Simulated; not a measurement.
Two inputs for KPH2O4

This input was run with an electronic-structure code:

```yaml
crystal:
  lattice:
    - [0.0, 5.265, 3.45]
    - [5.22, 0.0, 3.45]
    - [5.22, 5.265, 0.0]
  atoms:
    - { symbol: K, position: [0.4879673399, 0.4879673399, 0.5120326601] }
    - { symbol: K, position: [0.7379673399, 0.7379673399, 0.7620326601] }
    - { symbol: H, position: [0.0916173865, 0.6462258192, 0.2822242028] }
    - { symbol: H, position: [0.6462258192, 0.0916173865, 0.9799325915] }
    - { symbol: H, position: [0.9677757972, 0.2700674085, 0.1583826135] }
    - { symbol: H, position: [0.2700674085, 0.9677757972, 0.6037741808] }
    - { symbol: P, position: [0.0040713227, 0.0040713227, -0.0040713227] }
    - { symbol: P, position: [0.2540713227, 0.2540713227, 0.2459286773] }
    - { symbol: O, position: [0.9459164407, 0.7855625007, 0.2854992563] }
    - { symbol: O, position: [0.7855625007, 0.9459164407, 0.9830218023] }
    - { symbol: O, position: [0.9645007437, 0.2669781977, 0.3040835593] }
    - { symbol: O, position: [0.2669781977, 0.9645007437, 0.4644374993] }
    - { symbol: O, position: [0.968651973, 0.2759872174, 0.9611833861] }
    - { symbol: O, position: [0.2759872174, 0.968651973, 0.7941774235] }
    - { symbol: O, position: [0.2888166139, 0.4558225765, 0.281348027] }
    - { symbol: O, position: [0.4558225765, 0.2888166139, 0.9740127826] }
kpoints:
  mp_grid: { grid: [4, 4, 4] }
scf:
  occupations: { method: fermi_dirac, width: 0.02 }
  mixing: { preconditioner: kerker_dos }
hamiltonian:
  xc: lda
  pseudopotentials: { kind: paw }
output:
  forces: true
  stress: true
  populations: true
  efg:
    quadrupole_moments_barn: { K: 0.0603, H: 0.00285783, O: -0.02558 }
    contact_densities: true
total_charge: -1
```

It converged. Of its output the block on the nuclei alone is shown, without the SCF iterations, energies, forces and stress (one atom of each set):

```
--- PAW observables at the nuclei: V_zz in 10²¹ V/m², potentials from the cell's mean, atoms counted from 1 ---
  atom   1  K  V_zz =    -0.740096   η = 0.8253   by run symmetry: allowed   C_q = -1.0791 MHz
            electrostatic potential = -2064.363002 V   contact ρ = 34518.874623 e/Å³
  atom   3  H  V_zz =    +1.662778   η = 0.1183   by run symmetry: allowed   C_q = +0.1149 MHz
            electrostatic potential = -35.330137 V   contact ρ = 2.330883 e/Å³
  atom   7  P  V_zz =    -3.261652   η = 0.4931   by run symmetry: allowed
            electrostatic potential = -1487.478663 V   contact ρ = 15869.332594 e/Å³
  atom   9  O  V_zz =    +9.700881   η = 0.7615   by run symmetry: allowed   C_q = -6.0002 MHz
            electrostatic potential = -618.007651 V   contact ρ = 2124.842852 e/Å³
  atom  13  O  V_zz =    +7.863089   η = 0.3043   by run symmetry: allowed   C_q = -4.8635 MHz
            electrostatic potential = -618.820354 V   contact ρ = 2125.970066 e/Å³
```

Question: Can these gradients be trusted, and how do they compare with a run on standard settings?

Answer: Only as results of these settings. Against the standard input the change is `scf.mixing.preconditioner`: not typed → kerker_dos; `total_charge`: not typed → -1; `hamiltonian.xc`: pbe → lda. A site carries the number of its first atom; V_zz in 10²¹ V/m².

| site | V_zz standard | η standard | V_zz here | η here |
| --- | --- | --- | --- | --- |
| K | -0.96 | 0.63 | -0.74 | 0.83 |
| H | 1.55 | 0.13 | 1.66 | 0.12 |
| P | -3.30 | 0.51 | -3.26 | 0.49 |
| O9 | 10.36 | 0.79 | 9.70 | 0.76 |
| O13 | 8.46 | 0.33 | 7.86 | 0.30 |

The largest change of V_zz is on O9, from 10.36 to 9.70. In per cent, |V_zz| changes by -1 on P, -7 to -6 on O (all sites that start above 2). Where |V_zz| stays above 0.1, η moves most on K, from 0.63 to 0.83. The changed cell holds a charge of -1 on a uniform background, so it isn't the neutral crystal. It has an odd number of electrons and no spin polarisation, so the extra carrier is shared by both spins and spread out, where a real one carries spin and can localise. At these positions, which the reference run relaxed to, the changed run has forces up to 0.4 eV/Å, so its atoms aren't at their own equilibrium. The gap no longer holds the Fermi energy in the changed run, so its gradients also hang on the k-mesh and the smearing.

Of two timed runs behind this (inputs of 16 atoms), the shorter took 20 s of wall time and the longer 45 s, on one thread of Intel Xeon 6975P-C (Granite Rapids). Launch command: `dft run input.yaml --threads 1 --pin off --max-ram 2560MiB --backend cpu --events-out ev --progress --plain --runs-dir out`. The hosts were shared, and the program was a development build.
